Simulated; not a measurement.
**Pa under changes of volume**

One of the cells (25.441 Å³/atom); the others are scaled copies at fixed shape and fractional positions:

```xyz
1
Lattice="-1.9755 1.9755 1.6297 1.9755 -1.9755 1.6297 1.9755 1.9755 -1.6297" Properties=species:S:1:pos:R:3 pbc="T T T"
Pa    0.0000    0.0000    0.0000
```

| Item | Value |
| --- | --- |
| Program | unnamed code |
| Functional | r2SCAN |
| Potentials or basis | built-in PAW |
| Cutoff | 500 eV (not typed: the program's choice for these potentials) |
| k mesh | 11 × 11 × 11 |
| Occupations | fermi-dirac, width 0.05 eV |
| Spin | no spin polarisation |

| volume (Å³/atom) | energy over the lowest point (meV/atom) | pressure (GPa) |
| --- | --- | --- |
| 23.944 | 2.72 | 2.0 |
| 24.443 | 0.00 | -0.1 |
| 24.942 | ? | ? |
| 25.441 | 13.39 | -3.9 |
| 25.939 | 28.56 | -5.6 |
| 26.438 | 48.63 | -7.0 |

**Question.** What does the run at 24.942 Å³/atom give?

**Answer.** Energy over the lowest point 3.70 meV/atom; pressure -2.1 GPa.

Worked out: A Birch-Murnaghan fit of order 3 (a polynomial in V^(-2/3)) to the other rows has its minimum at 24.40 Å³/atom with B0 = V·E''(V) = 103 GPa and B' = 3.3 at fixed shape and positions, which overstates the stiffness. It gives 3.73 meV/atom at 24.942 Å³/atom, against the run's 3.70, and -dE/dV = -2.2 GPa, against -2.1.

Energies are extrapolated to zero smearing.

Caveats: the magnetic or orbital state may not be the lowest; the PAW data sets come from PBE, with cores solved anew for the run's functional, which leaves a small shift of forces and pressure.

Run times: 6 timed runs behind this (r2SCAN single point) took 9.3 to 11 s of wall time each (median 11 s), on 2 threads of Arm Neoverse V1. Launch command: `dft run input.yaml --threads 2 --pin off --max-ram 5632MiB --backend cpu --events-out ev --progress --plain --runs-dir out`. The hosts were shared, and the program was a development build.
